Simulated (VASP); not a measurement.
A calculation with VASP 6.6.1 of TaSe2 (ASE script, structure typed inline):

File run.py:

```python
from ase import Atoms
from ase.calculators.vasp import Vasp
from ase.dft.bandgap import bandgap

atoms = Atoms(
    ['Ta', 'Ta', 'Se', 'Se', 'Se', 'Se'],
    cell=[[3.43, 0.0, 0.0], [-1.715, 2.970467135, 0.0], [0.0, 0.0, 12.71]],
    scaled_positions=[[0.0, 0.0, 0.75], [0.0, 0.0, 0.25], [0.6666666667, 0.3333333333, 0.882], [0.3333333333, 0.6666666667, 0.382], [0.6666666667, 0.3333333333, 0.618], [0.3333333333, 0.6666666667, 0.118]],
    pbc=True,
)
calc = Vasp(
    directory='calc',
    xc='pbe',
    pp='PBE',
    setups='minimal',
    prec='Accurate',
    encut=500,
    ediff=1e-07,
    ismear=0,
    sigma=0.05,
    lreal=False,
    lasph=True,
    nelm=60,
    algo='Fast',
    isif=2,
    lwave=False,
    lcharg=False,
    kpts=[9, 9, 2],
    gamma=True,
    nbands=26,
)
atoms.calc = calc

print('energy (eV):', atoms.get_potential_energy())
print('free energy (eV):', atoms.get_potential_energy(force_consistent=True))
print('forces (eV/A):')
print(atoms.get_forces())
print('stress (eV/A^3, Voigt):', atoms.get_stress())
print('Fermi level (eV):', calc.get_fermi_level())
gap, top, bottom = bandgap(calc)
print('band gap (eV):', gap, 'from (spin, k, band)', top, 'to', bottom)
```

Potentials or basis: VASP PAW PBE potentials, release 64 (Ta, Se).

Command:

```bash
$ python run.py
```

Q: Write the same calculation in another form: native input, structure from a POSCAR.

A: As run:

File INCAR:

```
PREC = Accurate
ENCUT = 500
EDIFF = 1E-6
ISMEAR = 0
SIGMA = 0.05
LREAL = F
LASPH = T
NELM = 100
ALGO = Fast
ISIF = 2
LWAVE = F
LCHARG = F
GGA = PE
NBANDS = 26
```

Contents of KPOINTS:

```
Automatic mesh
0
Gamma
  9 9 2
```

The input POSCAR:

```
TaSe2
1.0
    3.4300000000      0.0000000000      0.0000000000
   -1.7150000000      2.9704671350      0.0000000000
    0.0000000000      0.0000000000     12.7100000000
Ta Se
2 4
Cartesian
    0.0000000000      0.0000000000      9.5325000000
    0.0000000000      0.0000000000      3.1775000000
    1.7150000002      0.9901557116     11.2102200000
   -0.0000000002      1.9803114234      4.8552200000
    1.7150000002      0.9901557116      7.8547800000
   -0.0000000002      1.9803114234      1.4997800000
```

Potentials or basis: VASP PAW PBE potentials, release 64 (Ta, Se).

The run is started by

```sh
$ cat potpaw_PBE.64/Ta/POTCAR potpaw_PBE.64/Se/POTCAR > POTCAR
$ mpirun -np 1 vasp_std > vasp.out
```

Both were run:

|  | ASE script, structure typed inline | native input, structure from a POSCAR |
| --- | --- | --- |
| Pressure | 2.7 GPa | 2.7 GPa |
| Largest force | 0.025 eV/Å | 0.025 eV/Å |
| Band gap on the k mesh | none (metal or under the smearing width) | none (metal or under the smearing width) |

Keys that steer only the numerical path or the files written may differ.

Caveat: this functional lacks dispersion, which binds the layers, so the pressure and a relaxed spacing across them are unreliable.

Cost: of two timed runs behind this (PBE single point; inputs of 6 atoms), the shorter took 50 s of wall time and the longer 70 s, on one MPI rank of Intel Xeon 6975P-C (Granite Rapids). The hosts were shared with other jobs.
